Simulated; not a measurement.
# Sensitivity of the gradients in AlH₂Pb₃OF₉ to the input

Cell: a COD entry, ions relaxed with PBE at fixed cell.

```cif
data_AlH2Pb3OF9
_symmetry_space_group_name_H-M 'P-1'
_symmetry_Int_Tables_number 2
_cell_length_a 5.6637
_cell_length_b 5.8659
_cell_length_c 12.7041
_cell_angle_alpha 98.725
_cell_angle_beta 94.020
_cell_angle_gamma 90.683
loop_
_atom_site_label
_atom_site_type_symbol
_atom_site_symmetry_multiplicity
_atom_site_Wyckoff_symbol
_atom_site_fract_x
_atom_site_fract_y
_atom_site_fract_z
Al Al 2 i 0.8027 0.6190 0.3100
H3 H 2 i 0.6014 0.3383 0.5708
H5 H 2 i 0.8309 0.2584 0.5127
Pb7 Pb 2 i 0.3134 0.1210 0.3671
Pb9 Pb 2 i 0.7552 0.0552 0.1205
Pb11 Pb 2 i 0.2702 0.5121 0.1165
O O 2 i 0.6615 0.2182 0.5161
F15 F 2 i 0.0649 0.7671 0.2730
F17 F 2 i 0.7296 0.5166 0.1661
F19 F 2 i 0.8745 0.7152 0.4506
F21 F 2 i 0.5205 0.4909 0.3374
F23 F 2 i 0.6395 0.8823 0.2939
F25 F 2 i 0.9563 0.3506 0.3110
F27 F 2 i 0.5034 0.2410 0.9890
F29 F 2 i 0.0031 0.2487 0.9954
F31 F 2 i 0.3363 0.1296 0.1733
```

One atom of each set is listed.

Reference run. The numbers come from a DFT calculation (PBE, plane waves and PAW, scalar-relativistic, 420 eV cutoff, Γ-centred 4×4×2 k-points, Fermi–Dirac smearing 0.02 eV).

Question: The input is changed as follows: `kpoints.mp_grid.grid`: [4, 4, 2] → [3, 3, 2]; `scf.initial_density.chi_scale`: not typed → 0.0. What happens to V_zz (10²¹ V/m²) and η?

Answer: 

| site | V_zz reference | η reference | V_zz changed | η changed |
| --- | --- | --- | --- | --- |
| H3 | 3.10 | 0.12 | 3.10 | 0.12 |
| H5 | 3.25 | 0.11 | 3.25 | 0.11 |
| Pb7 | -10.32 | 0.29 | -10.32 | 0.29 |
| Pb9 | -4.99 | 0.65 | -4.99 | 0.65 |
| Pb11 | -8.04 | 0.70 | -8.04 | 0.70 |
| O | -11.48 | 0.87 | -11.48 | 0.87 |
| F17 | 4.59 | 0.35 | 4.59 | 0.35 |
| F19 | 7.12 | 0.56 | 7.12 | 0.56 |
| F23 | 6.78 | 0.62 | 6.78 | 0.62 |
| F25 | 7.11 | 0.25 | 7.11 | 0.25 |
| F27 | -1.52 | 0.52 | -1.52 | 0.52 |
| F31 | -3.09 | 0.14 | -3.09 | 0.14 |

All printed values agree. The table leaves out 4 of the 16 sites, with |V_zz| up to 6.72; their tensors move by 0.01 at most along any direction. In the changed run the k-mesh is coarser than the standard one, yet the gradients stay close to the reference.

On the reference run: Spin–orbit coupling is left out, which by the program's warning shifts gradients at and beside heavy atoms such as Pb by some per cent, and by up to a factor of two. The lattice is static: at room temperature water may turn and average the couplings of its hydrogen. The database positions were far from equilibrium, so the relaxed structure may not be the compound's real one.

Of two timed runs behind this (inputs of 32 atoms), the shorter took 24 s of wall time and the longer 5.3 min, on 4 threads of Arm Neoverse V1. Launch command: `dft run input.yaml --threads 4 --pin off --max-ram 8192MiB --backend cpu --events-out ev --progress --plain --runs-dir out`. The hosts were shared with other jobs. The program was a development build.
